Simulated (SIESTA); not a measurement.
SiO2 under changes of volume

One of the cells (13.655 Å³/atom); the others are scaled copies at fixed shape and fractional positions:

```
Si O
1.0
     5.06052    0.00000    0.00000
    -2.53026    4.38254    0.00000
     0.00000    0.00000    5.54135
Si O
3 6
Direct
  0.50000 0.00000 0.00000
  0.50000 0.50000 0.66667
  0.00000 0.50000 0.33333
  0.20861 0.79139 0.16667
  0.20861 0.41721 0.50000
  0.41721 0.20861 0.83333
  0.79139 0.20861 0.16667
  0.79139 0.58279 0.50000
  0.58279 0.79139 0.83333
```

The cell comes from a database or a generator and needn't be the stable form of this composition.

| Item | Value |
| --- | --- |
| Program | SIESTA 5.4.2 |
| Functional | LDA |
| Potentials or basis | PseudoDojo 0.4 standard (LDA files) |
| Basis | DZP (energy shift 0.003 Ry) |
| Grid cutoff | 800 Ry |
| Energy shift | 0.003 Ry |
| k mesh | 4 × 4 × 4 |
| Occupations | fermi-dirac, width 0.05 eV |
| Spin | no spin polarisation |

| volume (Å³/atom) | energy over the lowest point (meV/atom) | pressure (GPa) | gap on the mesh (eV) | largest force (eV/Å) |
| --- | --- | --- | --- | --- |
| 12.836 | ? | ? | ? | ? |
| 13.109 | 11.48 | 7.4 | 5.92 | 0.607 |
| 13.382 | 2.45 | 3.3 | 5.82 | 0.431 |
| 13.655 | 0.00 | -0.4 | 5.70 | 0.270 |
| 13.928 | 3.52 | -3.7 | 5.57 | 0.121 |
| 14.201 | 12.41 | -6.7 | 5.43 | 0.016 |
| 14.474 | 26.19 | -9.4 | 5.28 | 0.142 |

Q: What does the run at 12.836 Å³/atom give?

A: Energy over the lowest point 27.79 meV/atom; pressure 11.9 GPa; gap on the mesh 6.02 eV; largest force 0.799 eV/Å.

Worked out: A Birch-Murnaghan fit of order 3 (a polynomial in V^(-2/3)) to the other rows has its minimum at 13.63 Å³/atom with B0 = V·E''(V) = 176 GPa and B' = 4.0 at fixed shape and positions, which overstates the stiffness. It gives 27.80 meV/atom at 12.836 Å³/atom, against the run's 27.79, and -dE/dV = 11.9 GPa, against 11.9. A parabola through the other rows of the gap, of slope -3.9 eV per unit of ln V there, extrapolates to 6.01 eV, against the run's 6.02.

Energies are extrapolated to zero smearing.

Caveats: the basis of atomic orbitals isn't converged, which shifts pressures, moduli and gaps.

A mesh can miss the band edges.

Run times: 7 timed runs behind this (LDA single point; inputs of 9 atoms) took 71 to 83 s of wall time each (median 76 s), on one thread of Arm Neoverse V2. Launch command of the longest: `siesta SiO2.fdf > SiO2.out 2>&1`. The hosts were shared, so the times are rough.
